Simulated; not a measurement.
Crystal: PtS.

```
Pt S
1.0
     3.49446    0.00000    0.00000
     0.00000    3.49446    0.00000
     0.00000    0.00000    6.11629
Pt S
2 2
Direct
  0.00000 0.50000 0.00000
  0.50000 0.00000 0.50000
  0.00000 0.00000 0.25000
  0.00000 0.00000 0.75000
```

The cell comes from a database or a generator and needn't be the stable form of this composition.

Base run:

| Quantity | Value |
| --- | --- |
| Program | unnamed code |
| Functional | PBEsol |
| Potentials or basis | all-electron LAPW, inner shells corrected to Dirac's equation |
| Cutoff | 281 eV |
| Density cutoff | 1124 eV |
| Basis error allowed | 0.002 eV/atom |
| k mesh | 8 × 8 × 5 |
| Occupations | fermi-dirac, width 0.05 eV |
| Spin | no spin polarisation |

Its results: pressure -2.9 GPa.

Task: After a change of settings the same cell gave: pressure 13.4 GPa. Which change was it?
A. functional from PBEsol to LDA; potentials or basis from all-electron LAPW, inner shells corrected to Dirac's equation to all-electron LAPW, scalar-relativistic
B. potentials or basis from all-electron LAPW, inner shells corrected to Dirac's equation to all-electron LAPW, non-relativistic
C. potentials or basis from all-electron LAPW, inner shells corrected to Dirac's equation to all-electron LAPW, scalar-relativistic; hubbard terms from none to Pt d U = 4 eV
D. potentials or basis from all-electron LAPW, inner shells corrected to Dirac's equation to all-electron LAPW, scalar-relativistic; k mesh from 8 × 8 × 5 to 6 × 6 × 4

Result: B.

Caveats: relativity is left out, which matters for the heavier elements (some runs).

Not every run made on this cell is shown here.

Run times: 12 timed runs behind this (inputs of 4 atoms) took 40 to 76 s of wall time each (median 61 s), on 2 threads of various Arm Neoverse and Intel Xeon processors. For example: LDA band structure, 40 s; PBEsol single point, 54 s; PBEsol band structure (4 runs), 40 to 76 s each. The times give a sense of scale, and aren't a controlled comparison. The hosts were shared, and the program was a development build.
